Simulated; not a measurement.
# Ga: how the settings move a single-point run

How sensitive is a single-point run of Ga to its settings? A reference run comes first, then one run with altered input.

Method: reference: DFT, r2SCAN, all-electron LAPW, scalar-relativistic.

2 further runs of the same task are left out: 2 that didn't finish.

## (1) Starting point

The structure is tetragonal, space group I4/mmm (No. 139). Conventional cell: a = 2.770 Å, b = 2.770 Å, c = 4.398 Å, α = 90.00°, β = 90.00°, γ = 90.00°. Ga (site symmetry 4/mmm) is surrounded by 12 Ga at 2.77 to 2.94 Å.

Coordinates:

```cif
data_structure
_symmetry_space_group_name_H-M 'I4/mmm'
_symmetry_Int_Tables_number 139
_cell_length_a 2.7700
_cell_length_b 2.7700
_cell_length_c 4.3977
_cell_angle_alpha 90.000
_cell_angle_beta 90.000
_cell_angle_gamma 90.000
_cell_volume 33.74
loop_
_atom_site_label
_atom_site_type_symbol
_atom_site_symmetry_multiplicity
_atom_site_Wyckoff_symbol
_atom_site_fract_x
_atom_site_fract_y
_atom_site_fract_z
_atom_site_occupancy
Ga1 Ga 2 a 0.00000 0.00000 0.00000 1
```

## (2) Reference

Input file input.yaml:

```yaml
crystal:
  lattice:
    - [-1.3850247009, 1.3850247009, 2.1988746855]
    - [1.3850247009, -1.3850247009, 2.1988746855]
    - [1.3850247009, 1.3850247009, -2.1988746855]
  atoms:
    - { symbol: Ga, position: [0.0, 0.0, 0.0] }
kpoints:
  mp_grid: { grid: [16, 16, 16] }
scf:
  occupations: { method: fermi_dirac, width: 0.03 }
hamiltonian:
  xc: r2scan
  pseudopotentials: { kind: all_electron, lapw: { basis_error: 0.001 } }
output:
  forces: true
  stress: true
  eigenvalues: true
```

Command:

```sh
$ dft run input.yaml --threads 1 --pin off --max-ram 2048MiB --backend cpu --events-out ev --progress --plain --runs-dir out
```

From the output:

```text
[...]
Basis set: ecut = 237.23129296329972 eV, 145 PW (Γ), exchange–correlation at level 3
[...]
k-points: 349 of 4096
[...]
SCF iter   1: F=—  HF=-52908.692440 eV  |F-HF|=—  |Δ(HF+E_count)|=         —  Δρ=9.86e-3  dr2=9.22e-3  dr2_τ=1.76e-3  ethr=4.37e-5  ⟨swp⟩=3.3  Hψ=36670  notcnv=0
preconditioner: auto → none  [metal: Δε(μ)=0.054 eV  Ē_g=23.103 eV  σ=0.030 eV  W_gap=0.40  n_scr=8 (ndim 8)  ℏωp=32.6 eV  f_vac=0.000  D(μ)=0.20/eV (n_scr^D=0)  sad-step TF]
SCF iter   2: F=—  HF=-52908.704872 eV  |F-HF|=—  |Δ(HF+E_count)|=   1.24e-2  Δρ=6.31e-3  dr2=4.37e-3  dr2_τ=2.36e-2  ethr=4.37e-5  ⟨swp⟩=2.5  Hψ=16503  notcnv=0
[...]
SCF iter   5: F=—  HF=-52908.715015 eV  |F-HF|=—  |Δ(HF+E_count)|=   1.21e-4  Δρ=6.35e-5  dr2=5.69e-7  dr2_τ=4.04e-7  ethr=3.42e-7  ⟨swp⟩=3.0  Hψ=15304  notcnv=0
SCF iter   6: F=-52908.715017 eV  HF=-52908.715017 eV  |F-HF|=3.40e-8  |Δ(HF+E_count)|=   2.10e-6  Δρ=7.50e-6  dr2=8.58e-9  dr2_τ=1.50e-9  ethr=2.71e-9  ⟨swp⟩=3.0  Hψ=15493  notcnv=0
[...]
SCF converged after 6 iterations
Free energy (F): -52908.715017 eV
[...]
E sigma→0 (E₀):  -52908.714694 eV
[...]
Fermi energy:    13.536433 eV
[...]
  P = ⅓ Tr σ = 3.9723 GPa (39.723 kbar)
[...]
```

It took 14 s on 1 thread of Intel Xeon Platinum 8488C (Sapphire Rapids), shared host.

## (3) Changing settings: occupations.method gaussian, occupations.width 0.05

Edit input.yaml of step 2 so:

```diff
@@ -10,3 +10,3 @@
 scf:
-  occupations: { method: fermi_dirac, width: 0.03 }
+  occupations: { method: gaussian, width: 0.05 }
 hamiltonian:
```

Command:

```sh
$ dft run input.yaml --threads 1 --pin off --max-ram 2048MiB --backend cpu --events-out ev --progress --plain --runs-dir out
```

What it wrote, shortened:

```text
LAPW: plane waves up to 7.891 Å⁻¹, error target 1.0e-3 eV per atom; small_component_spin mean_spin; Ga in spheres of 1.385 Å, 21 of its electrons in bands, Dirac shells []
[...]
Pseudopotentials: kind: all_electron
Pseudopotential: Ga, LAPW, valence charge 21, Koelling and Harmon's equation, gaussian nucleus
Functional definition: r2SCAN
[...]
Crystal: 1 atoms, lattice volume = 16.872 Å³
Basis set: ecut = 237.23129296329972 eV, 145 PW (Γ), exchange–correlation at level 3
Bands: 15, of which v1, the nominal top of the filled ones, is band 11 counted from 1 (10 counted from 0)
Symmetry: 16 space group operations
Space group: I4/mmm (ITA 139), of the structure as read, at distance tolerance 2.6e-5 Å
k-points: 349 of 4096
[...]
SCF iter   1: F=—  HF=-52908.692262 eV  |F-HF|=—  |Δ(HF+E_count)|=         —  Δρ=9.87e-3  dr2=9.24e-3  dr2_τ=1.76e-3  ethr=4.38e-5  ⟨swp⟩=3.3  Hψ=36669  notcnv=0
[...]
the basis was enlarged: its passes take 182.9 KiB over the memory plan, 1 of 1 planned eigensolver slots
[...]
SCF iter   6: F=-52908.714829 eV  HF=-52908.714829 eV  |F-HF|=1.89e-8  |Δ(HF+E_count)|=   2.85e-6  Δρ=7.24e-6  dr2=6.39e-9  dr2_τ=7.59e-9  ethr=3.39e-9  ⟨swp⟩=3.0  Hψ=15544  notcnv=0
[...]
SCF converged after 6 iterations
Free energy (F): -52908.714829 eV
[...]
E sigma→0 (E₀):  -52908.714706 eV
Entropy (-TS):   -0.000247 eV (-0.247 meV/atom)
Fermi energy:    13.528097 eV
[...]
--- Forces (eV/Å), atoms counted from 1 ---
  atom   1  Ga    -0.00000000     0.00000000     0.00000000
[...]
--- Stress (GPa, compression-positive) ---
        4.268748       0.000000      -0.000000
        0.000000       4.268748      -0.000000
       -0.000000      -0.000000       3.350506
  P = ⅓ Tr σ = 3.9627 GPa (39.627 kbar)
--- Band table (eV; the first three rows and the last of 349) ---
  k-point 0: bands = ["-135.0029", "-84.0375", "-84.0155", "-84.0155", "-2.1487", "-1.9984", "-1.9984", "-1.9716", "-1.8095", "0.9296", "27.8257", "27.8257", "27.9829", "30.8171", "31.0607"]
[...]
```

It took 14 s on 1 thread of Intel Xeon Platinum 8488C (Sapphire Rapids), shared host.

Changing the smearing hardly moves the energy: 0.0 meV/atom.

## (4) Side by side

```tsv
run	ending	energy change	pressure (GPa)	gap (eV)	force (eV/Å)	cycles	time
reference	converged	0	4.0	0.00	0.00	6	14 s
1: occupations.method gaussian, occupations.width 0.05	converged	0.0 meV/atom (σ→0)	4.0	0.00	0.00	6	14 s
```

Residual by cycle in the longest SCF loop of each run; runs are numbered as in the table. The quantity is the density residual dr2, in eV.

```tsv
cycle	reference	run 1
1	0.00922	0.00924
2	0.00437	0.00232
3	9.0e-4	5.2e-4
4	7.2e-5	3.3e-5
5	5.7e-7	7.1e-7
6	8.6e-9	6.4e-9
```

**Reading.** Changing the smearing leaves the energy as it was (0.0 meV/atom).
